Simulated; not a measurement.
GdSi2Rh2:

```
Gd Rh Si
1.0
    -2.02712    2.02712    5.00637
     2.02712   -2.02712    5.00637
     2.02712    2.02712   -5.00637
Gd Rh Si
1 2 2
Direct
  0.00000 0.00000 0.00000
  0.25000 0.75000 0.50000
  0.75000 0.25000 0.50000
  0.37687 0.37687 0.00000
  0.62313 0.62313 0.00000
```

The cell is a database's computed one.

| Quantity | Value |
| --- | --- |
| Program | unnamed code |
| Task | relaxation of cell and atoms |
| Functional | LDA |
| Potentials or basis | built-in PAW |
| Cutoff | 420 eV (not typed: the program's choice for these potentials) |
| k mesh | 9 × 9 × 9 |
| Occupations | fermi-dirac, width 0.05 eV |
| Spin | collinear spin, ferromagnetic start |
| Starting moments | [7.0, 0.6, 0.6, 0.0, 0.0] μB |

At the start: volume 16.46 Å³/atom.

Question: Where does the relaxation end?

Answer: It ends after 5 steps and the volume is 15.78 Å³/atom (-4.1 %); space group I4/mmm (No. 139, to 0.05 Å); moment 7.10 μB per cell.

Step by step:
```
step  energy change (eV)  largest force (eV/Å)  volume (Å³)
   1              0.0000                0.2195        82.29
   2             -0.0658                0.0826        77.87
   3             -0.0761                0.0072        78.98
   4             -0.0762                0.0085        78.91
   5             -0.0749                0.0081        78.91
```

Final structure:
```cif
data_structure
_symmetry_space_group_name_H-M 'P 1'
_symmetry_Int_Tables_number 1
_cell_length_a 5.6947
_cell_length_b 5.6947
_cell_length_c 5.6947
_cell_angle_alpha 138.933
_cell_angle_beta 138.933
_cell_angle_gamma 59.477
_cell_volume 78.91
loop_
_atom_site_label
_atom_site_type_symbol
_atom_site_fract_x
_atom_site_fract_y
_atom_site_fract_z
_atom_site_occupancy
Gd1 Gd 0.00000 0.00000 0.00000 1
Rh1 Rh 0.25000 0.75000 0.50000 1
Rh2 Rh 0.75000 0.25000 0.50000 1
Si1 Si 0.37748 0.37748 0.00000 1
Si2 Si 0.62252 0.62252 0.00000 1
```

Caveat: the plane-wave basis is chosen anew once the cell has moved, so the energies of steps on either side of that aren't comparable; without U or exact exchange the f levels are misplaced, which can shift volumes; the PAW data sets come from PBE, with cores solved anew for the run's functional, which leaves a small shift of forces and pressure.

Cost: the LDA cell relaxation behind this (5 atoms in its input) needed 50 s of wall time on 2 threads of Intel Xeon Platinum 8488C (Sapphire Rapids), with a peak memory of 0.74 GiB. Launch command: `dft run input.yaml --threads 2 --pin off --max-ram 5632MiB --backend cpu --events-out ev --progress --plain --runs-dir out`. The host was shared with other jobs. The program was a development build.
